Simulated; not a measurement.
Ti₂O, one cell by several methods

```
CELL_PARAMETERS angstrom
2.87994 0.00000 0.00000
-1.43997 2.49410 0.00000
0.00000 0.00000 4.64930
ATOMIC_POSITIONS crystal
Ti 0.66667 0.33333 0.27874
Ti 0.33333 0.66667 0.72126
O 0.00000 0.00000 0.00000
```

Atom numbers follow the list: Ti1, Ti2, O3.

The geometry is COD entry 1532773, unchecked; take it as a test cell. The listed cell was then made from it by scaling, straining or moving an atom.

Methods: DFT, PBEsol, PAW with the program's default frozen-core files, scalar-relativistic; DFT, PBEsol, all-electron LAPW, scalar-relativistic.

For PAW: a Γ-centred 13×13×7 k mesh, Fermi–Dirac smearing of 0.05 eV, cutoff 420 eV, no spin polarisation; the PAW files were made with PBE, and the program remakes their frozen cores for this functional. LAPW targets a basis error of 1 meV/atom. The runs share mesh, smearing and spin set-up. Plane-wave (PAW) pressures include the program's estimate of the Pulay term.

Stress and pressure are positive in compression.

The change that made this cell: volume scaled by 0.96.

PAW results:

```csv
quantity,PAW
pressure (GPa),14.08
stress xx (GPa),12.15
stress zz (GPa),17.94
"force on Ti1, z (eV/Å)",-1.347
```

(1) What does LAPW (all electrons) give for the same quantities?

Results:

(1) 
```
              quantity    LAPW
        pressure (GPa)   14.09
       stress xx (GPa)   12.17
       stress zz (GPa)   17.92
force on Ti1, z (eV/Å)  -1.347
```

Cost: of two timed runs behind this (inputs of 3 atoms), the shorter took 3.8 s of wall time and the longer 31 s, on one thread of Intel Xeon Platinum 8488C (Sapphire Rapids). Launch command: `dft run input.yaml --threads 1 --pin off --max-ram 4096MiB --backend cpu --events-out ev --progress --plain --runs-dir out`. The hosts were shared, and the program was a development build.
